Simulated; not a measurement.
Space group P3m1 (No. 156). a = 3.376 Å, b = 3.376 Å, c = 6.101 Å, α = 90.00°, β = 90.00°, γ = 120.00°
| atom | site | symmetry | x | y | z |
| --- | --- | --- | --- | --- | --- |
| Ta | 1a | 3m. | 0.0000 | 0.0000 | 0.0107 |
| Se | 1c | 3m. | 0.6667 | 0.3333 | 0.7327 |
| S | 1b | 3m. | 0.3333 | 0.6667 | 0.2567 |

Equation of state of this TaSeS structure (not necessarily the ground state), with shape and atoms relaxed at each volume where symmetry leaves them free. It has no gap at any of these volumes. Method: DFT PBEsol, scalar-relativistic, plane waves, PAW.

Cutoff 420 eV; k points 12×12×8 on the computed 3-atom cell (Γ-centred); Gaussian smearing, width 0.10 eV; no spin polarisation.

| V (Å³/atom) | E − E(largest V) (meV/atom) | P (GPa) |
| --- | --- | --- |
| 18.866 | 4.09 | 2.58 |
| 19.468 | -2.43 | 1.07 |
| 20.070 | -4.21 | -0.01 |
| 20.672 | -2.94 | -0.59 |
| 21.274 | 0.00 | -0.86 |

Problem. Fit a third-order Birch–Murnaghan equation to E(V).

Solution. V0 = 20.07 Å³/atom, B0 = 27 GPa, B0' = 15.8. B0' is unusual or poorly fixed by this range.

Spin-orbit coupling is left out, which matters for the bands of heavy elements. The cell holds layers, and where no dispersion correction was added their binding is poorly described. Spin polarisation was left out, and a magnetic state may lie lower.

Wall times with 3 atoms in the input, where recorded: PBEsol fixed-volume relaxation (4 runs), 3 to 3.9 min each; PBEsol cell relaxation, 5.1 min. They ran on one thread of Intel Xeon at 2.5 GHz (Skylake/Cascade Lake). The times give a sense of scale, and aren't a controlled comparison. The hosts were shared with other jobs. The program was a development build.
